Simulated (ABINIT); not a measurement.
# CuAu (P4/mmm) in ABINIT: further runs, part 2 of 2

ABINIT 10.8.3 (patched build).

**4. Positron lifetime, PBEsol**

Contents of run.abi:

```
ndtset 2

pp_dirpath "./"
pseudos "Au.GGA_PBE-JTH.xml, Cu.GGA_PBE-JTH.xml"

acell 3*1.0 Angstrom
rprim
     2.8107494552     0.0000000000     0.0000000000
     0.0000000000     2.8107494552     0.0000000000
     0.0000000000     0.0000000000     3.6850000000
ntypat 2
znucl 79 29
natom 2
typat 1 2
xred
            0.0            0.0            0.0
            1/2            1/2            1/2

ecut 22.0
pawecutdg 44.0

ixc -116133

nstep 80

iomode 3
prteig 0
prtebands 0
prtwf 0

kptopt1 1
ngkpt1 6 6 5
nshiftk1 1
shiftk1 0.0 0.0 0.0
nband1 19
occopt1 6
tsmear1 0.00367493
tolvrs1 1.0e-10
prtden1 1

positron2 1
ixcpositron2 1
getden2 1
kptopt2 0
nkpt2 1
kpt2 0.0 0.0 0.0
nband2 1
occopt2 2
occ2 1.0
posocc2 1.0
toldfe2 1.0e-7
nline2 10
nnsclo2 2
optforces2 0
optstress2 0
prtden2 0
```

Potentials or basis: JTH PAW PBE v2.0.

On the command line:

```console
$ abinit run.abi > log 2>&1
```

run.abo:

```text
.Version 10.8.3 of ABINIT
 DATASET    1 : space group P4/m m m (#123); Bravais tP (primitive tetrag.)
================================================================================
 Values of the parameters that define the memory need for DATASET  1.
     intxc =       0    ionmov =       0      iscf =      17    lmnmax =      18
     lnmax =       6     mgfft =      30  mpssoang =       3    mqgrid =    3001
     natom =       2  nloc_mem =       2    nspden =       1   nspinor =       1
    nsppol =       1      nsym =      16    n1xccc =       1    ntypat =       2
    occopt =       6   xclevel =       2
       mpw =         977          nfft =       17280          nkpt =          30
 PAW method is used; the additional fine FFT grid is defined by:
   mgfftf=        45    nfftf =     46080
================================================================================
================================================================================

 DATASET    2 : space group P4/m m m (#123); Bravais tP (primitive tetrag.)
================================================================================
 Values of the parameters that define the memory need for DATASET  2.
     intxc =       0    ionmov =       0      iscf =      17    lmnmax =      18
     lnmax =       6     mgfft =      30  mpssoang =       3    mqgrid =    3001
     natom =       2  nloc_mem =       2    nspden =       1   nspinor =       1
    nsppol =       1      nsym =      16    n1xccc =       1    ntypat =       2
    occopt =       2   xclevel =       2
       mpw =         496          nfft =       17280          nkpt =           1
 PAW method is used; the additional fine FFT grid is defined by:
   mgfftf=        45    nfftf =     46080
[... 489 lines left out ...]
total_energy_eV     : -6.32429768953483E+03
...

--- !EnergyTermsDC
iteration_state     : {dtset: 2, }
comment             : '"Double-counting" decomposition of free energy'
band_energy         : -3.60325241341065E-01
PAW spherical_terms :  0.00000000000000E+00
electron_positron_dc:  1.48395388863286E-01
positronic          : -2.11929852477771E-01
electronic          : -2.32053290134742E+02
electron_positron_interaction: -1.48395388863259E-01
total_energy_dc     : -2.32413615376083E+02
total_energy_dc_eV  : -6.32429665682347E+03
...

== END DATASET(S) ==============================================================
================================================================================

 -outvars: echo values of variables after computation  --------
            acell      1.8897261259E+00  1.8897261259E+00  1.8897261259E+00 Bohr
           etotal1    -2.3205329013E+02
           etotal2    -2.3241361538E+02
            fcart1    -0.0000000000E+00 -0.0000000000E+00 -0.0000000000E+00
                      -0.0000000000E+00 -0.0000000000E+00 -0.0000000000E+00
            fcart2     9.9999999999E+99  9.9999999999E+99  9.9999999999E+99
                       9.9999999999E+99  9.9999999999E+99  9.9999999999E+99
            rprim      2.8107494552E+00  0.0000000000E+00  0.0000000000E+00
                       0.0000000000E+00  2.8107494552E+00  0.0000000000E+00
                       0.0000000000E+00  0.0000000000E+00  3.6850000000E+00
           strten1     1.2571952480E-04  1.2571952480E-04  1.3967637597E-04
                       0.0000000000E+00  0.0000000000E+00  0.0000000000E+00
           strten2     9.9999999999E+99  9.9999999999E+99  9.9999999999E+99
                       9.9999999999E+99  9.9999999999E+99  9.9999999999E+99
           xangst      0.0000000000E+00  0.0000000000E+00  0.0000000000E+00
                       1.4053747276E+00  1.4053747276E+00  1.8425000000E+00
             xred      0.0000000000E+00  0.0000000000E+00  0.0000000000E+00
                       5.0000000000E-01  5.0000000000E-01  5.0000000000E-01
 Calculation completed.
```

It took 35 s on 1 thread of Intel Xeon Platinum 8488C (Sapphire Rapids), shared host; peak memory 0.1 GiB.

Results:

```
Free energy                                               : -6314.4917 eV
Band gap on the k mesh                                    : none (metal or under the smearing width)
Positron lifetime, one positron a cell                    : 118 ps
Positron lifetime, core in the independent-particle model : 112 ps
Positron lifetime                                         : 111 ps
```

Caveat: the k mesh is coarse (spacing up to 0.37 Å⁻¹), so the values aren't converged; the PAW basis is incomplete for the positron.

**5. The runs side by side**

| task | level | potentials or basis | cell | k mesh | cutoff (eV) | smearing | fine-grid cutoff | cutoff smearing ecutsm (Ha) | stop of the response cycle (tolvrs) | acoustic sum rule (asr) | mesh quality | gap on the mesh (eV) |
| --- | --- | --- | --- | --- | --- | --- | --- | --- | --- | --- | --- | --- |
| positron lifetime | LDA | JTH PAW LDA v2.0 | as given | 6 × 6 × 5 | 599 | fermi-dirac 0.136 eV | 1197.3 eV | - | - | - | coarse | none |
| phonons | PBEsol | unnamed-code PAW PBE default generated set, frozen core | cell relaxed at zero pressure by an earlier run | 12 × 12 × 8 | 419 | fermi-dirac 0.136 eV | 838.111 eV | 0.5 | 1e-09 | 1 | not flagged | none |
| positron lifetime | PBEsol | JTH PAW PBE v2.0 | as given | 6 × 6 × 5 | 599 | methfessel-paxton 0.1 eV | 1197.3 eV | - | - | - | coarse | none |

Alike in all rows: no spin polarisation.

Caveats: some runs use coarse meshes; the PAW basis is incomplete for the positron (some runs); the atomic spheres overlap (some runs).

Total energies depend on the potentials used, so only differences within one code and one set of settings carry meaning.
